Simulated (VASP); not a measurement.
# HfO₂: X-ray absorption by the Bethe-Salpeter equation

HfO₂, Fm-3m (no. 225), 3 atoms in the cell. PBE, G0W0 and BSE for core excitations; PAW potentials Hf_sv_GW, O_GW (PBE set).

GW step before the BSE: G0W0; Absorption edge: O K.

## Input

INCAR.step1:
```
SYSTEM = HfO2
EDIFF = 1E-8
ENCUT = 420
ISMEAR = 0
KPAR = 4
LASPH = .TRUE.
LCHARG = .FALSE.
LWAVE = .TRUE.
PREC = Accurate
SIGMA = 0.02
```

INCAR.step2, as INCAR.step1 but for:
```
- EDIFF = 1E-8
+ ALGO = Exact
+ EDIFF = 1E-7
+ ISTART = 1
+ LOPTICS = .TRUE.
+ NBANDS = 102
+ NEDOS = 2000
+ NELM = 1
```

INCAR.step3:
```
SYSTEM = HfO2
ALGO = EVGW0
ENCUT = 420
ENCUTGW = 120
ISMEAR = 0
ISTART = 1
KPAR = 4
LASPH = .TRUE.
LCHARG = .FALSE.
LWAVE = .TRUE.
NBANDS = 102
NBANDSGW = 60
NELMGW = 1
NOMEGA = 48
PREC = Accurate
PRECFOCK = Fast
SIGMA = 0.02
```

INCAR.step4:
```
SYSTEM = HfO2
ALGO = BSE
ANTIRES = 0
BSEPREC = High
CH_AMPLIFICATION = 1000
CLL = 0
CLN = 1
CLNT = 2
CSHIFT = 0.4
ENCUT = 420
ENCUTGW = 120
IBSE = 3
ICORELEVEL = 2
ISMEAR = 0
ISTART = 1
KPAR = 4
LASPH = .TRUE.
LCHARG = .FALSE.
LWAVE = .FALSE.
NBANDS = 102
NBANDSO = 0
NBANDSV = 36
NOMEGA = 12000
PREC = Accurate
PRECFOCK = Fast
SIGMA = 0.02
```

KPOINTS:
```
k-points
0
Gamma
  4 4 4
```

POSCAR:
```
HfO2
1.0
    0.0000000000      2.5575000000      2.5575000000
    2.5575000000      0.0000000000      2.5575000000
    2.5575000000      2.5575000000      0.0000000000
Hf O
1 2
Direct
    0.0000000000      0.0000000000      0.0000000000
    0.7500000000      0.7500000000      0.7500000000
    0.2500000000      0.2500000000      0.2500000000
```

Commands (each step's output is kept before the next begins):
```
cat potpaw_PBE.64/Hf_sv_GW/POTCAR potpaw_PBE.64/O_GW/POTCAR > POTCAR
cp INCAR.step1 INCAR
mpirun -np 4 vasp_std > vasp.out
cp INCAR.step2 INCAR
mpirun -np 4 vasp_std > vasp.out
cp INCAR.step3 INCAR
mpirun -np 4 vasp_std > vasp.out
cp INCAR.step4 INCAR
mpirun -np 4 vasp_std > vasp.out
```

## Result

- Half height of the rise, from the highest peak (eV): -1.5

Absorption at the O K edge:

| Energy from the highest peak (eV) | Share of the highest value |
|---|---|
| -5 | 0.28 |
| -4 | 0.37 |
| -3 | 0.23 |
| -2 | 0.36 |
| -1 | 0.72 |
| 0 | 1.00 |
| 1 | 0.86 |
| 2 | 0.69 |
| 3 | 0.62 |
| 4 | 0.59 |
| 5 | 0.28 |
| 6 | 0.37 |
| 7 | 0.53 |
| 8 | 0.44 |
| 9 | 0.39 |
| 10 | 0.43 |
| 11 | 0.32 |
| 12 | 0.36 |
| 13 | 0.45 |
| 14 | 0.34 |
| 15 | 0.33 |
| 16 | 0.44 |

Limits: Core levels come from the potentials, so the edge's absolute position isn't predicted. The mesh is small, so the fine structure isn't converged.

VASP 6.6.1 took 153 s on 4 cores (AMD EPYC 7R43 (Zen 3)), a shared host.
